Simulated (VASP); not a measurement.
The system is CeB2Rh3.

```
CELL_PARAMETERS angstrom
5.49900 0.00000 0.00000
-2.74950 4.76227 0.00000
0.00000 0.00000 3.08500
ATOMIC_POSITIONS crystal
Ce 0.00000 0.00000 0.00000
Rh 0.00000 0.50000 0.50000
Rh 0.50000 0.50000 0.50000
Rh 0.50000 0.00000 0.50000
B 0.66667 0.33333 0.00000
B 0.33333 0.66667 0.00000
```

- Program: VASP 6.6.1
- Task: relaxation of cell and atoms
- Functional: PBE
- Potentials or basis: VASP PAW PBE potentials, release 54 (Ce, Rh, B)
- Cutoff: 580 eV
- k mesh: 6 × 6 × 9
- Occupations: fermi-dirac, width 0.05 eV
- Spin: collinear spin, ferromagnetic start
- Starting moments: [1.0, 0.6, 0.6, 0.6, 0.0, 0.0] μB

At the start: pressure -0.7 GPa; volume 13.46 Å³/atom.

Q: Where does the relaxation end?

A: Over 8 steps the energy falls by 3.3 meV/atom and the volume is 13.45 Å³/atom (-0.1 %); space group P6/mmm (No. 191, to 0.05 Å); moment 0.00 μB per cell.

The path:
| step | energy change (eV) | largest force (eV/Å) | pressure (GPa) | volume (Å³) |
| --- | --- | --- | --- | --- |
| 1 | 0.0000 | 0.0000 | -0.68 | 80.79 |
| 2 | -0.0086 | 0.0000 | 1.27 | 80.12 |
| 3 | -0.0089 | 0.0000 | 1.82 | 79.95 |
| 4 | -0.0139 | 0.0000 | 1.35 | 80.13 |
| 5 | -0.0191 | 0.0000 | 0.21 | 80.64 |
| 6 | -0.0194 | 0.0000 | 0.46 | 80.54 |
| 7 | -0.0194 | 0.0000 | 0.43 | 80.55 |
| 8 | -0.0196 | 0.0000 | 0.05 | 80.68 |

Final structure:
```
Ce Rh B
1.0
     5.42856    0.00000    0.00000
    -2.71428    4.70127    0.00000
     0.00000    0.00000    3.16138
Ce Rh B
1 3 2
Direct
  0.00000 0.00000 0.00000
  0.00000 0.50000 0.50000
  0.50000 0.50000 0.50000
  0.50000 0.00000 0.50000
  0.66667 0.33333 0.00000
  0.33333 0.66667 0.00000
```

Caveat: the magnetic or orbital state may not be the lowest; without U or exact exchange the f levels are misplaced, which can close gaps and shift moments and volumes.

Cost: the PBE cell relaxation behind this (6 atoms in its input) took 15 min (wall time) on one MPI rank of Intel Xeon Platinum 8488C (Sapphire Rapids). Launch command: `mpirun -np 1 vasp_std > vasp.out`. The host was shared with other jobs.
